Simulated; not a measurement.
# Cr: equation of state with PBEsol

Cr:

```
Cr
1.0
    -1.48445    1.48445    1.48445
     1.48445   -1.48445    1.48445
     1.48445    1.48445   -1.48445
Cr
1
Cartesian
  0.0000 0.0000 0.0000
```

```
Program             : unnamed code
Task                : equation of state
Functional          : PBEsol
Potentials or basis : all-electron LAPW, scalar-relativistic
Basis error allowed : 0.001 eV/atom
k mesh              : 12 × 12 × 12
Occupations         : fermi-dirac, width 0.05 eV
Spin                : collinear spin, ferromagnetic start
Starting moments    : [3.0] μB
```

```
Equilibrium volume : 11.13 Å³/atom (rough: see the caveat)
Bulk modulus       : 285 GPa (rough)
```

Energy against volume, from the lowest point:
| volume (Å³/atom) | energy (meV/atom) |
| --- | --- |
| 12.299 | 0.00 |
| 12.561 | 40.24 |
| 12.823 | 85.94 |
| 13.084 | 136.47 |
| 13.346 | 191.22 |
| 13.608 | 249.68 |
| 13.870 | 311.37 |

All runs of the series together: 48 s on 2 threads of Arm Neoverse V1, with other jobs on the host.

Caveat: the minimum lies near or beyond the end of the volumes run; the starting moments weren't kept.
